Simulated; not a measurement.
The system is YAs.

```
Y As
1.0
     0.00000    2.90500    2.90500
     2.90500    0.00000    2.90500
     2.90500    2.90500    0.00000
Y As
1 1
Direct
  0.50000 0.50000 0.50000
  0.00000 0.00000 0.00000
```

Base run:

| Quantity | Value |
| --- | --- |
| Program | unnamed code |
| Functional | LDA |
| Potentials or basis | all-electron LAPW, scalar-relativistic |
| Cutoff | 195 eV (chosen from the basis error) |
| Basis error allowed | 0.001 eV/atom |
| k mesh | 8 × 8 × 8 |
| Occupations | gaussian, width 0.05 eV |
| Spin | no spin polarisation |

Its results: band gap on the k mesh none (metal or under the smearing width); pressure -4.6 GPa.

Question: The run is repeated on the same cell with these changes: functional from LDA to PBE; occupations from gaussian, width 0.05 eV to gaussian, width 0.1 eV. What comes out?

Answer: Band gap on the k mesh none (metal or under the smearing width); pressure 0.6 GPa.

Wall-clock times with 2 atoms in the input: LDA single point, 6.2 s; PBE single point, 6.8 s. They ran on one thread of Arm Neoverse V1. The times give a sense of scale, and aren't a controlled comparison. The hosts were shared, and the program was a development build.
